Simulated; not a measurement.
ScAs:

```xyz
2
Lattice="0.0000 2.7320 2.7320 2.7320 0.0000 2.7320 2.7320 2.7320 0.0000" Properties=species:S:1:pos:R:3 pbc="T T T"
As    2.7320    2.7320    2.7320
Sc    0.0000    0.0000    0.0000
```

```yaml
Program: an electronic-structure code
Task: relaxation of cell and atoms
Functional: PBEsol
Dispersion: D3(BJ)
Potentials_or_basis: all-electron LAPW, scalar-relativistic
Basis_error_allowed: 0.001 eV/atom
k_mesh: 8 × 8 × 8
Occupations: fermi-dirac, width 0.05 eV
Spin: no spin polarisation
```

At the start: volume 20.39 Å³/atom.

Q: How do energy, volume and symmetry change on relaxing?

A: Over 5 steps the energy falls by 27.3 meV/atom and the volume is 19.03 Å³/atom (-6.7 %); space group Fm-3m (No. 225, to 0.05 Å).

The path:
```csv
step,energy change (eV),largest force (eV/Å),volume (Å³)
1,0.0000,0.0000,40.78
2,-0.0240,0.0000,36.19
3,-0.0542,0.0000,38.24
4,-0.0545,0.0000,38.06
5,-0.0545,0.0000,38.06
```

Final structure:
```
As Sc
1.0
     0.00000    2.66982    2.66982
     2.66982    0.00000    2.66982
     2.66982    2.66982    0.00000
As Sc
1 1
Direct
  0.50000 0.50000 0.50000
  0.00000 0.00000 0.00000
```

Timing: the PBEsol+D3(BJ) cell relaxation behind this (2 atoms in its input) took 25 s of wall time on one thread of Arm Neoverse V1, with a peak memory of 0.29 GiB. Command: `dft run input.yaml --threads 1 --pin off --max-ram 3072MiB --backend cpu --events-out ev --progress --plain --runs-dir out`. The host was shared with other jobs. The program was a development build.
